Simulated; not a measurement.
A run of the program is set up as follows.

The input input.yaml:

```yaml
crystal:
  lattice:
    - [3.258, 0.0, 0.0]
    - [0.0, 3.937, 0.0]
    - [0.0, 0.0, 7.803]
  atoms:
    - { symbol: Ti, position: [0.5, 0.0, 0.9] }
    - { symbol: Ti, position: [0.0, 0.5, 0.1] }
    - { symbol: Cl, position: [0.0, 0.0, 0.67] }
    - { symbol: Cl, position: [0.5, 0.5, 0.33] }
    - { symbol: "N", position: [0.0, 0.0, 0.05] }
    - { symbol: "N", position: [0.5, 0.5, 0.95] }
kpoints:
  mp_grid: { grid: [8, 7, 4] }
  band_path:
    path:
      - [0.0, 0.0, 0.0]
      - [0.5, 0.0, 0.0]
      - [0.5, 0.5, 0.0]
      - [0.0, 0.5, 0.0]
      - [0.0, 0.0, 0.0]
      - [0.0, 0.0, 0.5]
      - [0.5, 0.0, 0.5]
      - [0.5, 0.5, 0.5]
    npoints: 6
scf:
  occupations: { method: fermi_dirac, width: 0.05 }
hamiltonian:
  xc: pbesol
  pseudopotentials: { kind: all_electron, lapw: { basis_error: 0.002 } }
output:
  forces: true
  stress: true
  eigenvalues: true
```

Potentials or basis: all-electron LAPW, scalar-relativistic.

The run is started by

```console
$ dft run input.yaml --threads 4 --pin off --max-ram 12288MiB --backend cpu --events-out ev --progress --plain --runs-dir out
```

Q: Predict the pressure.

A: -1.6 GPa.

Q: Estimate the largest force.

A: 0.676 eV/Å.

Stress tensor (GPa, compression positive):
```
-2.35  0.00  0.00
 0.00 -2.43  0.00
 0.00  0.00 -0.12
```

Time and hardware: the PBEsol band structure behind this (6 atoms in its input) needed 32 s on 4 threads of Intel Xeon Platinum 8488C (Sapphire Rapids), with a peak memory of 1 GiB. The host was shared with other jobs. The program was a development build.
